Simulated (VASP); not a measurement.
Wanted: an ASE script for a VASP 6.6.1 run.

| Item | Value |
| --- | --- |
| Task | single point |
| Functional | RPBE |
| Potentials or basis | VASP PAW PBE potentials, release 64 (Ti_sv_GW, O_GW) |
| Cutoff | 550 eV |
| k mesh | 6 × 6 × 9 |
| Occupations | gaussian, width 0.1 eV |
| Spin | no spin polarisation |
| Further INCAR settings | ALGO = Normal; EDIFF = 1.00e-06; NBANDS = 36 |

The structure of TiO lies in TiO.xyz:

```xyz
6
Lattice="4.9890877720 0.0000000000 0.0000000000 -2.4945438860 4.3206767523 0.0000000000 0.0000000000 0.0000000000 2.8733134400" Properties=species:S:1:pos:R:3 pbc="T T T"
Ti     0.0000000000      0.0000000000      0.0000000000
Ti    -0.0000000002      2.8804511683      1.4366567200
Ti     2.4945438862      1.4402255840      1.4366567200
O     -0.9839497862      1.7042510219      0.0000000000
O      1.9678995725      0.0000000000      0.0000000000
O      1.5105940998      2.6164257304      0.0000000000
```

The cell comes from a database or a generator and needn't be the stable form of this composition.

One way to write it, as run:

run.py

```python
from ase.calculators.vasp import Vasp
from ase.dft.bandgap import bandgap
from ase.io import read

atoms = read('TiO.xyz')
calc = Vasp(
    directory='calc',
    xc='rpbe',
    pp='PBE',
    setups='gw',
    prec='Accurate',
    encut=550,
    ediff=1e-06,
    ismear=0,
    sigma=0.1,
    lreal=False,
    lasph=True,
    nelm=60,
    algo='Normal',
    isif=2,
    lwave=False,
    lcharg=False,
    kpts=[6, 6, 9],
    gamma=True,
    nbands=36,
)
atoms.calc = calc

print('energy (eV):', atoms.get_potential_energy())
print('free energy (eV):', atoms.get_potential_energy(force_consistent=True))
print('forces (eV/A):')
print(atoms.get_forces())
print('stress (eV/A^3, Voigt):', atoms.get_stress())
print('Fermi level (eV):', calc.get_fermi_level())
gap, top, bottom = bandgap(calc)
print('band gap (eV):', gap, 'from (spin, k, band)', top, 'to', bottom)
```

Potentials or basis: VASP PAW PBE potentials, release 64 (Ti_sv_GW, O_GW).

The run is started by

```console
$ python run.py
```

It gave:

```yaml
Pressure: 6.3 GPa
Largest_force: 0.004 eV/Å
Band_gap_on_the_k_mesh: none (metal or under the smearing width)
```

Caveat: the PAW data sets were made with another functional, which shifts forces and pressure a little; semilocal functionals often make such compounds metallic where correlation or magnetic order opens a gap, which also shifts bond lengths.

Wall time 76 s on 1 thread of Intel(R) Xeon(R) 6975P-C (Granite Rapids), on a shared host, peak memory 0.23 GiB.
